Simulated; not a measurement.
GdSe:

```
Gd Se
1.0
     0.00000    2.88550    2.88550
     2.88550    0.00000    2.88550
     2.88550    2.88550    0.00000
Gd Se
1 1
Direct
  0.00000 0.00000 0.00000
  0.50000 0.50000 0.50000
```

Base run:

| Property | Result |
| --- | --- |
| Program | unnamed code |
| Functional | r2SCAN |
| Potentials or basis | all-electron LAPW, scalar-relativistic |
| Cutoff | 228 eV (chosen from the basis error) |
| Basis error allowed | 0.001 eV/atom |
| k mesh | 8 × 8 × 8 |
| Occupations | fermi-dirac, width 0.05 eV |
| Spin | collinear spin, ferromagnetic start |
| Starting moments | [7.0, 0.0] μB |

Its results: pressure 2.3 GPa; net moment 7.10 μB per cell; site moments Gd +7.06; Se -0.04 μB.

Q: The run is repeated on the same cell with these changes: functional from r2SCAN to LDA. What comes out?

A: Pressure -2.7 GPa; net moment 6.74 μB per cell; site moments Gd +6.77; Se -0.03 μB.

Caveats: an open f shell can end in a state above the lowest; a cell with one magnetic atom can't hold antiferromagnetic order, which such compounds often take.

Wall-clock times with 2 atoms in the input: LDA band structure, 30 s; r2SCAN band structure, 55 s. They ran on 2 threads of Intel Xeon Platinum 8259CL (Skylake/Cascade Lake). The times give a sense of scale, and aren't a controlled comparison. The hosts were shared, and the program was a development build.
